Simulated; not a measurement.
# Al3Ni2: strain energy, fitted

Al3Ni2, P-3m1, a = 4.043 Å, c = 4.905 Å. The program: PBE, PAW, 420 eV, Γ-centred 12×12×8 mesh on 5 atoms, Gaussian smearing 0.10 eV; no spin polarisation. Series: biaxial strain in the a-b plane, c and atoms relaxed; x is the strain in per cent. y is the free energy over the unstrained cell, V0 = 13.886 Å³/atom.

```tsv
x (%)	y (meV/atom)
-3.0	25.45
-2.0	11.16
-1.0	2.75
0.0	0.00
1.0	?
2.0	10.14
3.0	22.32
```

Problem. Fit y = c2 x² + c3 x³ to the other rows, turn c2 into a modulus, and predict the missing energy.

Solution. Least squares on the rows shown. y = 2.6555 x² − 0.058453 x³. In eV per unit strain² c2 is 26.55; M is the biaxial modulus (E = M V0 ε²): 26.55 × 160.2 / (13.886) = 306 GPa. At x = 1.0 the fit asked for gives 2.60 meV/atom. The run gave 2.58 meV/atom, so the fit is 0.02 meV/atom too high, within the rms miss on the fitted rows (0.04 meV/atom).

Timing: 7 of the runs behind this (inputs of 5 atoms) took 6.4 to 41 s of wall time each (median 35 s), on one thread of Intel Xeon 6975P-C (Granite Rapids) or Intel Xeon Platinum 8488C (Sapphire Rapids). The hosts were shared, so the times are rough. The program was a development build.
